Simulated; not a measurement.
## Ca3C3Cl2 — field gradients at the nuclei

The cell is a computed structure from the Materials Project (it need not be an observed phase), taken as it stands.

Space group Cmcm (No. 63); a = 3.8405, b = 13.4200, c = 11.5230 Å.

```csv
site,Wyckoff,site symmetry,x,y,z
Ca1,8f,m..,0.5000,0.8440,0.5611
Ca5,4c,m2m,0.5000,0.3790,0.2500
C7,8f,m..,0.5000,0.2327,0.6354
C11,4c,m2m,0.5000,0.7573,0.2500
Cl13,4c,m2m,0.5000,0.9707,0.7500
Cl15,4a,2/m..,0.0000,0.0000,0.0000
```

One atom of each set is listed; the run and its k-mesh use a cell of 16 atoms with edges of 6.98, 6.98, 11.52 Å.

All values are calculated (DFT, r2SCAN, plane waves and PAW, scalar-relativistic, 500 eV cutoff, Γ-centred 9×9×3 k-points, Fermi–Dirac smearing 0.05 eV), not measured.

V_zz is the principal component of the electric field gradient with the largest magnitude, η = (V_xx − V_yy)/V_zz and C_Q = eQV_zz/h.

Ca-43: I = 7/2, Q = -40.80 mb; 35Cl: I = 3/2, Q = -81.12 mb. Quadrupole moments are those of Pyykkö's year-2017 table.

```json
{"site": "Ca1", "atoms": "4", "first shell": "3 C at 2.49–2.58 Å, 3 Cl at 2.76–2.93 Å", "V_xx, V_yy, V_zz (10²¹ V/m²)": "0.16, 1.49, -1.65", "η": "0.80", "C_Q (MHz)": "1.63"}
{"site": "Ca5", "atoms": "2", "first shell": "6 C at 2.52–2.77 Å, 4 Cl at 2.79–3.31 Å; also 2 Ca at 3.70 Å", "V_xx, V_yy, V_zz (10²¹ V/m²)": "0.29, 1.47, -1.76", "η": "0.67", "C_Q (MHz)": "1.74"}
{"site": "C7", "atoms": "4", "first shell": "1 C at 1.33 Å; also 5 Ca at 2.49–2.77 Å", "V_xx, V_yy, V_zz (10²¹ V/m²)": "0.78, 0.85, -1.63", "η": "0.04", "C_Q (MHz)": "–"}
{"site": "C11", "atoms": "2", "first shell": "2 C at 1.33 Å, angle 168°; also 6 Ca at 2.52–3.20 Å", "V_xx, V_yy, V_zz (10²¹ V/m²)": "2.21, 2.33, -4.53", "η": "0.03", "C_Q (MHz)": "–"}
{"site": "Cl13", "atoms": "2", "first shell": "4 Ca at 2.76–2.79 Å", "V_xx, V_yy, V_zz (10²¹ V/m²)": "-0.87, -1.52, 2.40", "η": "0.27", "C_Q (MHz)": "-4.70"}
{"site": "Cl15", "atoms": "2", "first shell": "6 Ca at 2.93–3.31 Å", "V_xx, V_yy, V_zz (10²¹ V/m²)": "-0.20, -3.01, 3.22", "η": "0.87", "C_Q (MHz)": "-6.31"}
```

At C7 V_zz points along its bond to C (within 11°). At C11 V_zz points along the line of its two bonds (within 1°).

C has no stable isotope with a ground-state quadrupole moment in the table, so no C_Q is given.

Hardware: 1 thread of Intel Xeon 6975P-C (Granite Rapids) (x86_64; 48 cores open to the job, memory cap 2.5 GiB, no GPU), a shared host with a load of 0.5 a core. Wall time 97 s, CPU time 97 s, peak memory 2.2 GiB.
